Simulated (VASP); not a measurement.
# SnSeS (P3m1) in VASP: settings compared, part 3 of 3

VASP 6.6.1.

**5. Phonons, LDA**

POSCAR reads:

```
SnSeS
1.0
    3.7602027100      0.0000000000      0.0000000000
   -1.8801013550      3.2564310702      0.0000000000
    0.0000000000      0.0000000000      6.3640250100
Sn Se S
1 1 1
Direct
    0.3333333333      0.6666666667      0.0076460600
    0.0000000000      0.0000000000      0.7577104000
    0.6666666667      0.3333333333      0.2346445400
```

INCAR.step1 reads:

```
SYSTEM = SnSeS
ALGO     = Normal         ! electronic algorithm
EDIFF    = 1E-8           ! SCF threshold, eV
EDIFFG   = -0.002         ! ionic threshold
ENCUT    = 600            ! plane-wave cutoff, eV
GGA      = CA             ! functional
IBRION   = 2              ! ionic algorithm
ISIF     = 3              ! what is computed and relaxed
ISMEAR   = 0              ! smearing method
KPAR     = 4            
LASPH    = .True.         ! aspherical terms in the spheres
LCHARG   = .False.        ! write CHGCAR
LREAL    = .False.        ! projectors in reciprocal space
LWAVE    = .False.        ! write WAVECAR
NELM     = 80             ! most SCF steps
NSW      = 40             ! ionic steps
PREC     = Accurate       ! precision mode
SIGMA    = 0.02           ! smearing width, eV
```

INCAR.step2 reads:

```
SYSTEM = SnSeS
ALGO     = Normal         ! electronic algorithm
EDIFF    = 1E-8           ! SCF threshold, eV
ENCUT    = 600            ! plane-wave cutoff, eV
GGA      = CA             ! functional
IBRION   = 8              ! ionic algorithm
ISIF     = 2              ! what is computed and relaxed
ISMEAR   = 0              ! smearing method
KPAR     = 4            
LASPH    = .True.         ! aspherical terms in the spheres
LCHARG   = .False.        ! write CHGCAR
LEPSILON = .True.         ! dielectric tensor by DFPT
LREAL    = .False.        ! projectors in reciprocal space
LWAVE    = .False.        ! write WAVECAR
NELM     = 80             ! most SCF steps
NSW      = 1              ! ionic steps
PREC     = Accurate       ! precision mode
SIGMA    = 0.02           ! smearing width, eV
```

KPOINTS reads:

```
k-points
0
Gamma
  8 8 4
  0 0 0
```

Potentials or basis: VASP PAW LDA potentials, release 64 (Sn_d, Se, S).

Command:

```bash
> cat potpaw_LDA.64/Sn_d/POTCAR potpaw_LDA.64/Se/POTCAR potpaw_LDA.64/S/POTCAR > POTCAR
> cp INCAR.step1 INCAR
> mpirun -np 4 vasp_std > vasp.out
> cp CONTCAR POSCAR
> cp INCAR.step2 INCAR
> mpirun -np 4 vasp_std > vasp.out
```

OUTCAR:

```text
SYSTEM = SnSeS
   EDIFF = 1E-8
   ENCUT = 600
   GGA = CA
   IBRION = 8
   ISIF = 2
   ISMEAR = 0
   LASPH = .True.
   LEPSILON = .True.
   LREAL = .False.
   NELM = 80
   NSW = 1
   PREC = Accurate

 ion  position               nearest neighbor table
   1  0.333  0.667  0.008-   3 2.59   3 2.59   3 2.59   2 2.67   2 2.67   2 2.67
   2  0.000  0.000  0.733-   1 2.67   1 2.67   1 2.67
   3  0.667  0.333  0.258-   1 2.59   1 2.59   1 2.59

  LATTYP: Found a hexagonal cell.
 ALAT       =     3.7171601761
 C/A-ratio  =     1.5605670706

  Lattice vectors:

 A1 = (   3.7171601761,  -0.0000000000,   0.0000000000)
 A2 = (  -1.8585800880,   3.2191551424,   0.0000000000)
 A3 = (   0.0000000000,   0.0000000000,   5.8008777669)

[... 803 lines left out ...]
  2X     3.099371   -0.000000    0.000000   -4.113125    0.000000   -0.000000    1.013754   -0.000000    0.000000
  2Y    -0.000000    3.099371    0.000000    0.000000   -4.113125   -0.000000   -0.000000    1.013754    0.000000
  2Z     0.000000    0.000000    8.307429   -0.000000   -0.000000   -9.453101    0.000000    0.000000    1.145672
  3X     2.650560   -0.000000    0.000000    1.004612   -0.000000    0.000000   -3.655171    0.000000   -0.000000
  3Y    -0.000000    2.650560    0.000000   -0.000000    1.004612    0.000000    0.000000   -3.655171   -0.000000
  3Z     0.000000    0.000000    7.651156    0.000000    0.000000    1.137834   -0.000000   -0.000000   -8.788990

 Eigenvectors and eigenvalues of the dynamical matrix
 ----------------------------------------------------

   1 f  =    9.239949 THz    58.056309 2PiTHz  308.211508 cm-1    38.213340 meV
             X         Y         Z           dx          dy          dz
     -0.000000  2.146103  0.047350    -0.000000   -0.000000   -0.530647
      0.000000  0.000000  4.254153     0.000000    0.000000    0.115379
      1.858580  1.073052  1.499381     0.000000    0.000000    0.839703
[... 43 lines left out ...]
   9 f/i=    0.009646 THz     0.060606 2PiTHz    0.321745 cm-1     0.039891 meV
             X         Y         Z           dx          dy          dz
     -0.000000  2.146103  0.047350    -0.717710    0.003119    0.000000
      0.000000  0.000000  4.254153    -0.586842    0.002551    0.000000
      1.858580  1.073052  1.499381    -0.374819    0.001629    0.000000

--------------------------------------------------------------------------------------------------------

 MACROSCOPIC STATIC DIELECTRIC TENSOR IONIC CONTRIBUTION
 ------------------------------------------------------
          11.677442    -0.000000     0.000000
          -0.000000    11.677442     0.000000
           0.000000     0.000000     0.854664
 ------------------------------------------------------

 ELASTIC MODULI CONTR FROM IONIC RELAXATION (kBar)
 Direction    XX          YY          ZZ          XY          YZ          ZX
 --------------------------------------------------------------------------------
 XX        -162.8224   -142.2566   -376.0486      0.0000     39.6872      0.0000
 YY        -142.2566   -162.8224   -376.0486      0.0000    -39.6872      0.0000
 ZZ        -376.0486   -376.0486   -927.1012      0.0000     -0.0000      0.0000
 XY           0.0000      0.0000      0.0000    -10.2829     -0.0000     50.4055
 YZ          39.6872    -39.6872     -0.0000     -0.0000   -208.8683      0.0000
 ZX           0.0000      0.0000      0.0000     50.4055      0.0000   -344.4313
 --------------------------------------------------------------------------------

 PIEZOELECTRIC TENSOR IONIC CONTR  for field in x, y, z        (C/m^2)
          XX          YY          ZZ          XY          YZ          ZX
  --------------------------------------------------------------------------------
  x    -0.00000    -0.00000    -0.00000     0.18276     0.00000    -0.06504
  y     0.18276    -0.18276     0.00000     0.00000    -0.07695    -0.00000
  z     0.02497     0.02497     0.05569    -0.00000    -0.00000     0.00000
```

OSZICAR.step1:

```text
N       E                     dE             d eps       ncg     rms          rms(c)
DAV:   1     0.212658888152E+03    0.21266E+03   -0.13837E+04  1191   0.194E+03
DAV:   2     0.910540676895E+01   -0.20355E+03   -0.20018E+03  1281   0.427E+02
DAV:   3    -0.140419810246E+02   -0.23147E+02   -0.22508E+02  1550   0.131E+02
[... 285 lines left out ...]
DAV:   1    -0.143924542962E+02   -0.81369E-06   -0.63124E-05  1743   0.791E-02    0.477E-03
DAV:   2    -0.143924540023E+02    0.29390E-06   -0.28985E-06  1645   0.200E-02    0.233E-03
DAV:   3    -0.143924538654E+02    0.13687E-06   -0.31957E-07  1532   0.808E-03    0.654E-04
DAV:   4    -0.143924538525E+02    0.12956E-07   -0.31281E-08  1198   0.195E-03    0.233E-04
DAV:   5    -0.143924538503E+02    0.22278E-08   -0.33798E-09   666   0.626E-04
  32 F= -.14392454E+02 E0= -.14392454E+02  d E =-.368251E-06
```

What came out:

```
Relaxed volume                                          : 23.14 Å³/atom
Relaxed cell                                            : a = 3.717 Å, b = 3.717 Å, c = 5.801 Å, α = 90.00°, β = 90.00°, γ = 120.00°
Space group after relaxing (to 0.05 Å)                  : P3m1 (No. 156)
Electronic dielectric tensor (diagonal)                 : 12.29, 12.29, 10.79
Born charges (mean of the diagonal)                     : Sn +4.14; Se -2.01; S -2.13 e
Highest phonon frequency at Γ, LO-TO splitting left out : 308 cm⁻¹
```

Step by step:
| step | energy change (eV) | largest force (eV/Å) | pressure (GPa) | volume (Å³) |
| --- | --- | --- | --- | --- |
| 1 | 0.0000 | 0.0587 | -2.23 | 77.93 |
| 2 | -0.0092 | 0.4818 | 1.67 | 73.92 |
| 3 | -0.0178 | 0.2506 | -0.03 | 75.52 |
| 4 | -0.0221 | 0.1668 | -0.06 | 75.12 |
| 5 | -0.0246 | 0.0749 | -0.10 | 74.50 |
| 6 | -0.0286 | 0.0490 | -0.09 | 74.02 |
| 7 | -0.0389 | 0.1289 | 0.03 | 72.58 |
| 8 | -0.0486 | 0.3816 | 0.60 | 69.68 |
| 9 | -0.0513 | 0.3144 | 0.42 | 69.54 |
| 10 | -0.0550 | 0.1326 | -0.05 | 69.09 |
| 11 | -0.0550 | 0.1321 | -0.08 | 69.06 |
| 12 | -0.0555 | 0.0908 | 0.02 | 69.04 |
| 13 | -0.0559 | 0.0121 | 0.24 | 69.00 |
| 14 | -0.0561 | 0.0120 | 0.10 | 69.16 |
| 15 | -0.0562 | 0.0225 | 0.01 | 69.24 |
| 16 | -0.0562 | 0.0233 | 0.01 | 69.25 |
| 17 | -0.0562 | 0.0155 | 0.00 | 69.27 |
| 18 | -0.0562 | 0.0082 | -0.01 | 69.29 |
| 19 | -0.0562 | 0.0093 | -0.01 | 69.30 |
| 20 | -0.0562 | 0.0063 | 0.01 | 69.29 |
| 21 | -0.0562 | 0.0089 | 0.07 | 69.27 |
| 22 | -0.0562 | 0.0056 | 0.04 | 69.28 |
| 23 | -0.0562 | 0.0046 | 0.04 | 69.29 |
| 24 | -0.0562 | 0.0017 | 0.03 | 69.31 |
| 25 | -0.0562 | 0.0042 | 0.02 | 69.36 |
| 26 | -0.0562 | 0.0160 | 0.00 | 69.44 |
| 27 | -0.0562 | 0.0084 | 0.01 | 69.39 |
| 28 | -0.0562 | 0.0033 | 0.00 | 69.41 |
| 29 | -0.0562 | 0.0029 | -0.01 | 69.41 |
| 30 | -0.0562 | 0.0027 | -0.01 | 69.42 |
| 31 | -0.0562 | 0.0026 | -0.01 | 69.42 |
| 32 | -0.0562 | 0.0010 | 0.00 | 69.41 |

Final structure:
```yaml
crystal:
  lattice:
    - [3.71716, 0.00000, 0.00000]
    - [-1.85858, 3.21916, 0.00000]
    - [0.00000, 0.00000, 5.80088]
  atoms:
    - { symbol: Sn, position: [0.33333, 0.66667, 0.00816] }
    - { symbol: Se, position: [0.00000, 0.00000, 0.73336] }
    - { symbol: S, position: [0.66667, 0.33333, 0.25847] }
```

Phonon frequencies in cm⁻¹ (negative: imaginary):
```csv
q point,frequencies
"(0.000, 0.000, 0.000)",0 0 0 147 147 192 192 221 308
```

Electronic dielectric tensor:
```
12.29  0.00  0.00
 0.00 12.29  0.00
 0.00  0.00 10.79
```

Born effective charge tensors (e):
atom 1, Sn
```
5.08 0.00 0.00
0.00 5.08 0.00
0.00 0.00 2.27
```
atom 2, Se
```
-2.51  0.00  0.00
 0.00 -2.51  0.00
 0.00  0.00 -1.01
```
atom 3, S
```
-2.56  0.00  0.00
 0.00 -2.56  0.00
 0.00  0.00 -1.26
```

**6. Overview**

```csv
task,level,potentials or basis,cell,cutoff (eV),by perturbation theory,gap on the mesh (eV)
Born charges and dielectric tensor,PBEsol,"VASP PAW PBE potentials, release 64 (Sn_d, Se, S)",as given,520,-,0.92
phonons,PBEsol,"VASP PAW PBE potentials, release 64 (Sn_d, Se, S)",relaxed,600,yes,-
Born charges and dielectric tensor,LDA,"VASP PAW LDA potentials, release 64 (Sn_d, Se, S)",as given,520,-,0.86
phonons,LDA,"VASP PAW LDA potentials, release 64 (Sn_d, Se, S)",relaxed,600,yes,-
```

Alike in all rows: no spin polarisation; k mesh 8 × 8 × 4; smearing gaussian 0.02 eV.

Caveats: the PAW data sets were made with another functional, which shifts forces and pressure a little (some runs); spin-orbit coupling is left out, which moves the levels of the heavy elements (some runs); this functional lacks dispersion, which binds the layers, so the pressure and a relaxed spacing across them are unreliable (some runs).

Absolute energies hang on the potentials; compare differences alone.
